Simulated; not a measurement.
Set up this calculation, as the native input.

| Property | Result |
| --- | --- |
| Task | relaxation of cell and atoms |
| Functional | PBEsol |
| Potentials or basis | built-in PAW |
| Cutoff | 420 eV (not typed: the program's choice for these potentials) |
| k mesh | 7 × 7 × 5 |
| Occupations | fermi-dirac, width 0.05 eV |
| Spin | no spin polarisation |
| Target pressure | 10 GPa |
| Target pressure (GPa) | 10 |

The system is BiPt.

```
CELL_PARAMETERS angstrom
4.31500 0.00000 0.00000
-2.15750 3.73690 0.00000
0.00000 0.00000 5.49000
ATOMIC_POSITIONS crystal
Bi 0.66667 0.33333 0.75000
Bi 0.33333 0.66667 0.25000
Pt 0.00000 0.00000 0.50000
Pt 0.00000 0.00000 0.00000
```

The input as run:

input.yaml

```yaml
crystal:
  lattice:
    - [4.315, 0.0, 0.0]
    - [-2.1575, 3.7368996173, 0.0]
    - [0.0, 0.0, 5.49]
  atoms:
    - { symbol: Bi, position: [0.6666666667, 0.3333333333, 0.75] }
    - { symbol: Bi, position: [0.3333333333, 0.6666666667, 0.25] }
    - { symbol: Pt, position: [0.0, 0.0, 0.5] }
    - { symbol: Pt, position: [0.0, 0.0, 0.0] }
hamiltonian:
  xc: pbesol
  pseudopotentials: { kind: paw }
kpoints:
  mp_grid: { grid: [7, 7, 5] }
scf:
  occupations: { method: fermi_dirac, width: 0.05 }
output:
  forces: true
  stress: true
  eigenvalues: true
  write_density: true
  write_potential: true
  elf: true
  volumetric_format: npy
relax:
  f_tol: 0.01
  max_steps: 40
  cell: { stress_tol: 0.05, p_target: 10.0 }
```

Potentials or basis: built-in PAW.

Command:

```console
$ dft run input.yaml --threads 2 --pin off --max-ram 5632MiB --backend cpu --events-out ev --progress --plain --runs-dir out
```

It gave:

```yaml
Relaxed_volume: 21.10 Å³/atom
Relaxed_cell: a = 4.244 Å, b = 4.244 Å, c = 5.411 Å, α = 90.00°, β = 90.00°, γ = 120.00°
Space_group_after_relaxing_to_0.05_Å: P6_3/mmc (No. 194)
Energy_change_on_relaxing_the_enthalpy_is_what_falls: +39.4 meV/atom
Ionic_steps: 4
Pressure_after_relaxing: 10.0 GPa
Band_gap_on_the_k_mesh: none (metal or under the smearing width)
```

Caveat: the plane-wave basis is chosen anew once the cell has moved, so the energies of steps on either side of that aren't comparable; spin-orbit coupling is left out, which moves the levels of the heavy elements; the PAW data sets come from PBE, with cores solved anew for the run's functional, which leaves a small shift of forces and pressure.

It took 15 s on 2 threads of Arm Neoverse V1, on a shared host, peak memory 0.37 GiB.
